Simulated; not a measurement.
Clean, relaxed (110) slab of Ta (Fm-3m (No. 225)), 6 planes, outer planes Ta (top) and Ta (bottom):

```
Ta
1.0
     2.95259    0.00000    0.00000
     0.00000    4.17559    0.00000
     0.00000    0.00000   24.38147
Ta
6
Cartesian
  1.4763 2.0878 8.5000
  0.0000 0.0000 9.9763
  1.4763 2.0878 11.4526
  0.0000 0.0000 12.9133
  1.4763 2.0878 14.4942
  0.0000 0.0000 15.7143
```

These are results of an electronic-structure code, DFT PBEsol, scalar-relativistic, plane waves, PAW, not measurements. Cutoff 420 eV; k points 10×7×1 on the computed 6-atom cell (Γ-centred); Gaussian smearing, width 0.10 eV; no spin polarisation. The cell repeats along c with a dipole correction in the vacuum.

Each adsorbate, one a 1×1 cell of 12.3 Å², is relaxed from two or three sites of the top face, and its lowest end is kept. E_ads counts from the clean slab and the free, spin-polarised adsorbate; heights from the highest slab atom; Δp along +c.

Question: Order the adsorbates from strongest to weakest binding.
A. C
B. N
C. O
D. F
E. H
F. CH

Answer: C (-8.67 eV), A (-8.45 eV), B (-8.33 eV), F (-7.92 eV), D (-6.04 eV), E (-3.16 eV).

```tsv
adsorbate	lowest E_ads (eV)	bonded neighbours	height (Å)	Δp (e·Å)
O	-8.67	4	0.21	+0.020
C	-8.45	4	-0.03	-0.020
N	-8.33	4	0.15	-0.007
CH	-7.92	4	0.37	+0.052
F	-6.04	1	1.85	-0.184
H	-3.16	4	0.10	+0.002
```

Spin–orbit coupling is left out, which can shift energies with elements as heavy as these. Spin polarisation was left out, and a magnetic state may lie lower.

The reference crystal is the fcc form of Ta, which isn't its usual structure.

Wall time of the runs, where recorded: PBEsol cell relaxation, 15 s on one thread; PBEsol single point (5 runs), 27 s to 2.4 min each on 1 to 4 threads; PBEsol relaxation (20 runs, 2 to 8 atoms), 48 s to 7.2 min each on 1 to 4 threads. They ran on various AMD EPYC and Intel Xeon processors (where recorded). The times give a sense of scale, and aren't a controlled comparison. Some hosts were shared, so the times are rough. The program was a development build.
